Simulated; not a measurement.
AgI, one cell by several methods

```
Ag I
1.0
     0.00000    3.08450    3.08450
     3.08450    0.00000    3.08450
     3.08450    3.08450    0.00000
Ag I
1 1
Cartesian
  0.0000 0.0000 0.0000
  3.0845 3.0845 3.0845
```

Atom numbers follow the list: Ag1, I2.

The cell is the one relaxed in the Materials Project (mp-22919), not relaxed further here; entries there can be hypothetical.

Spin–orbit coupling is left out, though it moves levels of the heavy atoms by tenths of an eV or more.

All numbers are computed: DFT, PBEsol, PAW with the program's default frozen-core files, scalar-relativistic; DFT, PBEsol, all-electron LAPW, scalar-relativistic.

For PAW: a Γ-centred 9×9×9 k mesh, Fermi–Dirac smearing of 0.03 eV, cutoff 420 eV, no spin polarisation; the PAW files were made with PBE, and the program remakes their frozen cores for this functional. LAPW targets a basis error of 0.25 meV/atom. The runs share mesh, smearing and spin set-up. Plane-wave (PAW) pressures include the program's estimate of the Pulay term.

Stress and pressure are positive in compression.

Levels count from the top of the valence band.

| quantity | PAW | LAPW |
| --- | --- | --- |
| pressure (GPa) | -3.33 | -3.32 |
| band gap (eV) | 0.631 | 0.632 |
| highest filled level at W (eV) | -1.891 | -1.892 |
| lowest empty level at W (eV) | 3.011 | 3.011 |
| highest filled level at X (eV) | -2.345 | -2.344 |
| lowest empty level at X (eV) | 0.631 | 0.632 |
| highest filled level at Γ (eV) | -1.287 | -1.286 |
| lowest empty level at Γ (eV) | 0.840 | 0.840 |

PAW's pressure differs from the LAPW value by about 0.01 GPa or less.

Time and hardware: of two timed runs behind this (inputs of 2 atoms), the shorter needed 5.6 s of wall time and the longer 17 s, on one thread (processor not recorded). The program was a development build.
